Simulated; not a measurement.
An input (plane waves, PAW) for ZnCu that has something wrong with it:

```yaml
crystal:
  lattice:
    - [2.9200023228, 0.0, 0.0]
    - [0.0, 2.9200023228, 0.0]
    - [0.0, 0.0, 2.9200023228]
  atoms:
    - { symbol: Zn, position: [0.5, 0.5, 0.5] }
    - { symbol: Cu, position: [0.0, 0.0, 0.0] }
basis:
  ecutwfc: 500
  ecutrho_ratio: 4
kpoints:
  mp_grid: { grid: [12, 12, 12] }
hamiltonian:
  xc: r2scan
scf:
  occupations: { method: gaussian, width: 0.05 }
  max_iter: 100
output:
  forces: true
  stress: true
ENCUT: 60
```

Launched as:
```sh
dft run input.yaml --threads 4 --pin off --max-ram 7168MiB --backend cpu --events-out ev --progress --plain --runs-dir out
```

Task: What is wrong with it?

Result: A keyword of another program. Against the sound input: ENCUT: 60 (the cap on iterations is only a precaution).

What the program printed:

```
Error: YAML parse error: error: line 22 column 1: unknown field `ENCUT`, expected one of crystal, accuracy, basis, kpoints, hamiltonian, magnetization, projection, total_charge, correlation, batch, efield, external_charges, scf, relax, neb, saddle, md, ramp, phonons, dielectric, real_time, elastic, magnetic_configurations, gw, evaluate, workflow, output, checkpoint, execution
  --> <input>:22:1
   |
```

The input was refused before any iteration. Run time: 0.02 s on 4 threads of Intel(R) Xeon(R) 6975P-C (Granite Rapids) (shared host), peak memory 0.028 GiB. The run before the change (r²SCAN, 500 eV, 12×12×12 mesh) gave:

| run | P (GPa) | gap on the mesh (eV) | cell moment (μB) | largest force component (eV/Å) |
| --- | --- | --- | --- | --- |
| sound | 0.0 | metal | – | 0.000 |

The chain of runs began from a cell as deposited in COD, expanded in volume.
